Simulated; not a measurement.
## CrTe2: the effect of starting spin order

The system is CrTe2.

```
Te Cr
1.0
     3.86326    0.00000    0.00000
    -1.93163    3.34568    0.00000
     0.00000    0.00000    6.19955
Te Cr
2 1
Direct
  0.66667 0.33333 0.74788
  0.33333 0.66667 0.25212
  0.00000 0.00000 0.50000
```

The cell is a database's computed one.

Alike in all runs:

| Item | Value |
| --- | --- |
| Program | unnamed code |
| Task | single point |
| Functional | PBEsol |
| Potentials or basis | built-in PAW |
| Cutoff | 420 eV (not typed: the program's choice for these potentials) |
| k mesh | 8 × 8 × 5 |
| Occupations | fermi-dirac, width 0.05 eV |

```csv
starting spin order,spin,starting moments,energy over the lowest run (meV/atom),final net moment (μB),final largest site moment (μB)
spin off,no spin polarisation,-,?,?,?
fm,"collinear spin, ferromagnetic start","[0.0, 0.0, 3.0] μB",0.0,2.52,2.73
random,"collinear spin, random start","[0.0, 0.0, -2.91] μB",0.0,-2.52,2.73
"ferromagnetic start, larger moments","collinear spin, ferromagnetic start","[0.0, 0.0, 4.5] μB",0.0,2.52,2.73
```

Question: What does the run with starting spin order spin off give?

Answer: Energy over the lowest run 293.4 meV/atom; final net moment 0.00 μB; final largest site moment 0.00 μB.

Caveats: a cell with one magnetic atom can't hold antiferromagnetic order, which such compounds often take (some runs).

Cost: 4 timed runs behind this (PBEsol single point; inputs of 3 atoms) took 2.9 to 9.4 s of wall time each, on 2 threads of Arm Neoverse V2. Launch command: `dft run input.yaml --threads 2 --pin off --max-ram 5632MiB --backend cpu --events-out ev --progress --plain --runs-dir out`. The hosts were shared, and the program was a development build.
